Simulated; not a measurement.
Space group C2/c (No. 15). a = 6.955 Å, b = 4.368 Å, c = 7.727 Å, α = 90.00°, β = 107.54°, γ = 90.00°
```tsv
atom	site	symmetry	x	y	z
Sr	4e	2	0.0000	0.1747	0.2500
C	8f	1	0.7767	0.6464	0.0590
```

Equation of state of this SrC2 structure (not necessarily the ground state), with shape and atoms relaxed at each volume where symmetry leaves them free. These are results of an electronic-structure code, DFT PBEsol, scalar-relativistic, plane waves, PAW, not measurements.

Cutoff 420 eV; k points 8×8×4 on the computed 6-atom cell (Γ-centred); Gaussian smearing, width 0.02 eV; no spin polarisation.

| V (Å³/atom) | E − E(largest V) (meV/atom) | P (GPa) | gap on mesh (eV) |
| --- | --- | --- | --- |
| 16.414 | 23.94 | 7.50 | 1.56 |
| 16.973 | 2.04 | 5.17 | 1.69 |
| 17.533 | -12.32 | 3.18 | 1.78 |
| 18.092 | -20.30 | 1.46 | 1.90 |
| 18.652 | -22.81 | 0.00 | 2.03 |
| 19.211 | -20.58 | -1.28 | 2.16 |
| 19.771 | -14.24 | -2.39 | 2.31 |
| 20.517 | 0.00 | -3.73 | 2.47 |

Fit a third-order Birch–Murnaghan equation to E(V).

V0 = 18.65 Å³/atom, B0 = 46 GPa, B0' = 3.7.

The gaps are read on the mesh, which can miss the band edges, so they can be too wide.

Wall-clock times with 6 atoms in the input, where recorded: PBEsol cell relaxation, 86 s on one thread of Intel Xeon Platinum 8259CL (Skylake/Cascade Lake); PBEsol fixed-volume relaxation (7 runs), 88 s to 2.2 min each on one thread of Arm Neoverse V1. Each time covers all that its run computed. The hosts were shared, and the program was a development build.
